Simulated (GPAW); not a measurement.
# TePb (Fm-3m) in GPAW: further runs, part 2 of 2

GPAW 26.7.0. The steps go on from the part before.

**3. Relaxation of cell and atoms, RPBE**

Contents of run.py:

```python
from ase.filters import FrechetCellFilter
from ase.io import read, write
from ase.optimize import BFGS
from gpaw import GPAW, PW

atoms = read('POSCAR')

calc = GPAW(mode=PW(600),
            xc='RPBE',
            kpts={'size': (7, 7, 7), 'gamma': True},
            occupations={'name': 'fermi-dirac', 'width': 0.05},
            nbands=19,
            convergence={'density': 1e-05, 'forces': 0.0001},
            maxiter=150,
            txt='gpaw.txt')
atoms.calc = calc
opt = BFGS(FrechetCellFilter(atoms), trajectory='relax.traj', logfile='-')
done = opt.run(fmax=0.02, steps=100)
calc.write('gs.gpw')
write('result.traj', atoms)
print('Converged:', done)
print('Cell:', atoms.cell.cellpar().round(4))
print('Volume:', round(atoms.get_volume(), 4))
print(atoms.get_scaled_positions().round(5))
```

Contents of POSCAR:

```
TePb
1.0
    0.0000000000      3.2310000000      3.2310000000
    3.2310000000      0.0000000000      3.2310000000
    3.2310000000      3.2310000000      0.0000000000
Pb Te
1 1
Direct
    0.0000000000      0.0000000000      0.0000000000
    0.5000000000      0.5000000000      0.5000000000
```

Potentials or basis: the program's PAW data sets (release 1.2.1) made for this functional, pw.

Started as:

```console
$ OMP_NUM_THREADS=1 python run.py
```

It converged, with:

```
Free energy                            : -7.1299 eV
Relaxed volume                         : 36.59 Å³/atom
Relaxed cell                           : a = 4.695 Å, b = 4.695 Å, c = 4.695 Å, α = 60.00°, β = 60.00°, γ = 60.00°
Space group after relaxing (to 0.05 Å) : Fm-3m (No. 225)
Energy gained by relaxing              : 28.1 meV/atom
Ionic steps                            : 4
Pressure after relaxing                : 0.0 GPa
```

Step by step:
```
step  energy change (eV)  largest force (eV/Å)  pressure (GPa)  volume (Å³)
   1              0.0000                0.0000            3.36        67.46
   2             -0.0193                0.0000            2.64        68.49
   3             -0.0559                0.0000            0.22        72.76
   4             -0.0562                0.0000            0.02        73.18
```

Final structure:
```
Pb Te
1.0
     0.00000    3.31984    3.31984
     3.31984    0.00000    3.31984
     3.31984    3.31984    0.00000
Pb Te
1 1
Direct
  0.00000 0.00000 0.00000
  0.50000 0.50000 0.50000
```

Levels at points of the mesh, in eV from the Fermi level:
```tsv
k point	band 6	band 7	band 8	band 9	band 10	band 11	band 12	band 13	band 14	band 15
(0.00, 0.00, 0.00)	-11.86	-6.21	-1.60	-1.60	-1.60	3.46	3.46	3.46	5.50	5.50
```

Caveat: this odd mesh misses L, where the gap lies, so gap, dielectric constants and Born charges aren't listed; the real-space grid changes only in steps as the cell moves. RPBE and its kin give volumes clearly too large for solids.

**4. Relaxation of cell and atoms, revPBE, target pressure -1 GPa, at which the enthalpy is minimised**

run.py, as its differences from that of step 3:

```diff
@@ -3,2 +3,3 @@
 from ase.optimize import BFGS
+from ase.units import GPa
 from gpaw import GPAW, PW
@@ -8,3 +9,3 @@
 calc = GPAW(mode=PW(600),
-            xc='RPBE',
+            xc='revPBE',
             kpts={'size': (7, 7, 7), 'gamma': True},
@@ -16,4 +17,4 @@
 atoms.calc = calc
-opt = BFGS(FrechetCellFilter(atoms), trajectory='relax.traj', logfile='-')
-done = opt.run(fmax=0.02, steps=100)
+opt = BFGS(FrechetCellFilter(atoms, scalar_pressure=-1 * GPa), trajectory='relax.traj', logfile='-')
+done = opt.run(fmax=0.01, steps=40)
 calc.write('gs.gpw')
```

POSCAR is that of step 3.

Started as:

```console
$ OMP_NUM_THREADS=1 python run.py
```

The run converged. Its results:

| Item | Value |
| --- | --- |
| Free energy | -7.2140 eV |
| Relaxed volume | 37.28 Å³/atom |
| Relaxed cell | a = 4.724 Å, b = 4.724 Å, c = 4.724 Å, α = 60.00°, β = 60.00°, γ = 60.00° |
| Space group after relaxing (to 0.05 Å) | Fm-3m (No. 225) |
| Energy change on relaxing (the enthalpy is what falls) | -18.0 meV/atom |
| Ionic steps | 4 |
| Pressure after relaxing | -1.0 GPa |

The path:
| step | energy change (eV) | largest force (eV/Å) | pressure (GPa) | volume (Å³) |
| --- | --- | --- | --- | --- |
| 1 | 0.0000 | 0.0000 | 2.93 | 67.46 |
| 2 | -0.0190 | 0.0000 | 2.11 | 68.67 |
| 3 | -0.0394 | 0.0000 | -0.69 | 73.89 |
| 4 | -0.0360 | 0.0000 | -0.97 | 74.55 |

Final structure:
```xyz
2
Lattice="0.0000 3.3405 3.3405 3.3405 0.0000 3.3405 3.3405 3.3405 0.0000" Properties=species:S:1:pos:R:3 pbc="T T T"
Pb    0.0000    0.0000    0.0000
Te    3.3405    3.3405    3.3405
```

Levels at points of the mesh, in eV from the Fermi level:
```
           k point  band 8  band 9  band 10  band 11  band 12  band 13
(0.00, 0.00, 0.00)   -1.54   -1.54    -1.54     3.42     3.42     3.42
```

Caveat: this odd mesh misses L, where the gap lies, so gap, dielectric constants and Born charges aren't listed; the real-space grid changes only in steps as the cell moves. Spin-orbit coupling is left out, which matters for the levels of Pb, Te.

**5. Relaxation of cell and atoms, BLYP**

Contents of run.py:

```python
from ase.filters import FrechetCellFilter
from ase.io import read, write
from ase.optimize import LBFGS
from gpaw import GPAW, PW, setup_paths

setup_paths.insert(0, '.')

atoms = read('POSCAR')

calc = GPAW(mode=PW(600),
            xc='BLYP',
            kpts={'size': (7, 7, 7), 'gamma': True},
            occupations={'name': 'fermi-dirac', 'width': 0.05},
            nbands=19,
            convergence={'density': 1e-05, 'forces': 0.0001},
            eigensolver='davidson',
            maxiter=150,
            txt='gpaw.txt')
atoms.calc = calc
opt = LBFGS(FrechetCellFilter(atoms), trajectory='relax.traj', logfile='-')
done = opt.run(fmax=0.05, steps=100)
calc.write('gs.gpw')
write('result.traj', atoms)
print('Converged:', done)
print('Cell:', atoms.cell.cellpar().round(4))
print('Volume:', round(atoms.get_volume(), 4))
print(atoms.get_scaled_positions().round(5))
```

POSCAR is that of step 4.

Potentials or basis: PAW data sets generated in the run's folder for this functional, pw.

Started as:

```console
$ gpaw-setup -f BLYP Pb Te
$ OMP_NUM_THREADS=1 python run.py
```

It converged, with:

```yaml
Free_energy: -6.6705 eV
Relaxed_volume: 37.95 Å³/atom
Relaxed_cell: a = 4.752 Å, b = 4.752 Å, c = 4.752 Å, α = 60.00°, β = 60.00°, γ = 60.00°
Space_group_after_relaxing_to_0.05_Å: Fm-3m (No. 225)
Energy_gained_by_relaxing: 60.6 meV/atom
Ionic_steps: 4
Pressure_after_relaxing: 0.0 GPa
```

Step by step:
```
step  energy change (eV)  largest force (eV/Å)  pressure (GPa)  volume (Å³)
   1              0.0000                0.0000            5.06        67.46
   2             -0.0434                0.0000            3.89        69.02
   3             -0.1200                0.0000            0.42        75.05
   4             -0.1213                0.0000            0.05        75.90
```

Final structure:
```
CELL_PARAMETERS angstrom
0.00000 3.36046 3.36046
3.36046 0.00000 3.36046
3.36046 3.36046 0.00000
ATOMIC_POSITIONS crystal
Pb 0.00000 0.00000 0.00000
Te 0.50000 0.50000 0.50000
```

Levels at points of the mesh, in eV from the Fermi level:
```tsv
k point	band 8	band 9	band 10	band 11	band 12	band 13
(0.00, 0.00, 0.00)	-1.50	-1.50	-1.50	3.26	3.26	3.26
```

Caveat: this odd mesh misses L, where the gap lies, so gap, dielectric constants and Born charges aren't listed; the real-space grid changes only in steps as the cell moves; the volume moved by +13 % from the deposited cell, more than functionals usually miss.

**6. Single point, PBE**

Contents of run.py:

```python
from ase import Atoms
from ase.dft.bandgap import bandgap
from ase.io import write
from ase.units import GPa
from gpaw import GPAW, PW

atoms = Atoms(['Pb', 'Te'],
              cell=[[0.0, 3.231, 3.231],
                    [3.231, 0.0, 3.231],
                    [3.231, 3.231, 0.0]],
              scaled_positions=[[0.0, 0.0, 0.0],
                                [0.5, 0.5, 0.5]],
              pbc=True)

calc = GPAW(mode=PW(600),
            xc='PBE',
            kpts={'size': (7, 7, 7), 'gamma': True},
            occupations={'name': 'methfessel-paxton', 'order': 0, 'width': 0.012},
            nbands=19,
            convergence={'density': 1e-05, 'energy': 1e-05},
            maxiter=150,
            txt='gpaw.txt')
atoms.calc = calc
energy = atoms.get_potential_energy()
forces = atoms.get_forces()
stress = atoms.get_stress()
calc.write('gs.gpw')
write('result.traj', atoms)
print(f'Energy: {energy:.6f} eV')
print('Forces (eV/A):')
print(forces.round(4))
print('Stress (GPa):', (stress / GPa).round(3))
print('Fermi level:', round(calc.get_fermi_level(), 4), 'eV')
print(f'Gap: {bandgap(calc)[0]:.4f} eV, direct: {bandgap(calc, direct=True)[0]:.4f} eV')
```

Potentials or basis: GPAW PAW data sets (gpaw-data 1.2.1), pw.

Started as:

```console
$ OMP_NUM_THREADS=1 python run.py
```

Results (log left out):

```yaml
Free_energy: -7.8016 eV
Pressure: 1.8 GPa
```

Levels at points of the mesh, in eV from the Fermi level:
```csv
k point,band 6,band 7,band 8,band 9,band 10,band 11,band 12,band 13,band 14,band 15
"(0.00, 0.00, 0.00)",-12.58,-6.11,-1.95,-1.95,-1.95,3.47,3.47,3.47,5.24,5.24
```

Caveat: this odd mesh misses L, where the gap lies, so gap, dielectric constants and Born charges aren't listed. The run has no spin-orbit coupling, so splittings on Pb, Te are missing.

**7. The runs side by side**

| task | level | potentials or basis | cell | smearing | optimizer | fmax | max steps | convergence | target pressure | pressure (GPa) | relaxed volume (Å³/atom) |
| --- | --- | --- | --- | --- | --- | --- | --- | --- | --- | --- | --- |
| relaxation of cell and atoms | PBEsol | PAW data sets generated in the run's folder for this functional, pw | relaxed | fermi-dirac 0.05 eV | LBFGS | 0.01 eV/Å | 60 | density=1e-05 forces=0.0001 | - | 0.0 | 33.18 |
| relaxation of cell and atoms | RPBE | the program's PAW data sets (release 1.2.1) made for this functional, pw | relaxed | fermi-dirac 0.05 eV | BFGS | 0.02 eV/Å | 100 | density=1e-05 forces=0.0001 | - | 0.0 | 36.59 |
| relaxation of cell and atoms | revPBE | the program's PAW data sets (release 1.2.1) made for this functional, pw | relaxed to -1 GPa | fermi-dirac 0.05 eV | BFGS | 0.01 eV/Å | 40 | density=1e-05 forces=0.0001 | -1 GPa | -1.0 | - |
| relaxation of cell and atoms | BLYP | PAW data sets generated in the run's folder for this functional, pw | relaxed | fermi-dirac 0.05 eV | LBFGS | 0.05 eV/Å | 100 | density=1e-05 forces=0.0001 | - | 0.0 | 37.95 |
| single point | PBE | GPAW PAW data sets (gpaw-data 1.2.1), pw | as given | gaussian 0.012 eV | - | - | - | - | - | 1.8 | - |

Alike in all rows: no spin polarisation; k mesh 7 × 7 × 7; cutoff (eV) 600.

Caveats: the real-space grid changes only in steps as the cell moves (some runs); the volume moved by +13 % from the deposited cell, more than functionals usually miss (some runs).

Absolute energies hang on the potentials; compare differences alone.
